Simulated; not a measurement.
## Migration of Li in SiC

These are results of DFT PBE, scalar-relativistic, plane waves, PAW, not measurements. Run with 420 eV cutoff, 2×2×2 k-mesh, Gaussian smearing of 0.02 eV, no spin polarisation.

Host crystal, relaxed:

```yaml
crystal:
  lattice:
    - [3.09412, 0.00000, 0.00000]
    - [-1.54706, 2.67959, 0.00000]
    - [0.00000, 0.00000, 10.12934]
  atoms:
    - { symbol: Si, position: [0.66667, 0.33333, 0.93784] }
    - { symbol: Si, position: [0.33333, 0.66667, 0.43784] }
    - { symbol: Si, position: [0.00000, 0.00000, 0.68790] }
    - { symbol: Si, position: [0.00000, 0.00000, 0.18790] }
    - { symbol: C, position: [0.66667, 0.33333, 0.74981] }
    - { symbol: C, position: [0.33333, 0.66667, 0.24981] }
    - { symbol: C, position: [0.00000, 0.00000, 0.50045] }
    - { symbol: C, position: [0.00000, 0.00000, 0.00045] }
```

In a supercell of 32 host sites with charge +1, interstitial Li hops to an equivalent place, moving 3.09 Å between the relaxed ends. Climbing-image nudged elastic band at fixed cell with images 0 (start) to 6 (end), the path measured over all atoms, converged to 0.05 eV/Å; the order of the saddle wasn't checked, and the small cell leaves errors of about a tenth of an eV.

Supercell rows in host cell vectors: 0 -2 0; -2 0 0; 0 0 -1. Li was set at (0.250, 0.625, 0.068) of the host cell.

At the relaxed start Li has 4 C at 1.90 Å, 6 Si at 2.26 Å.

**Question.** How high is the barrier, and where does the atom pass?

**Answer.** 2.00 eV at image 4, where Li has 2 C at 1.86 Å, 1 C at 1.89 Å, 3 Si at 1.98 Å.

Cost: 1 run of about 14 core-minutes, on Arm Neoverse V1 (shared hosts).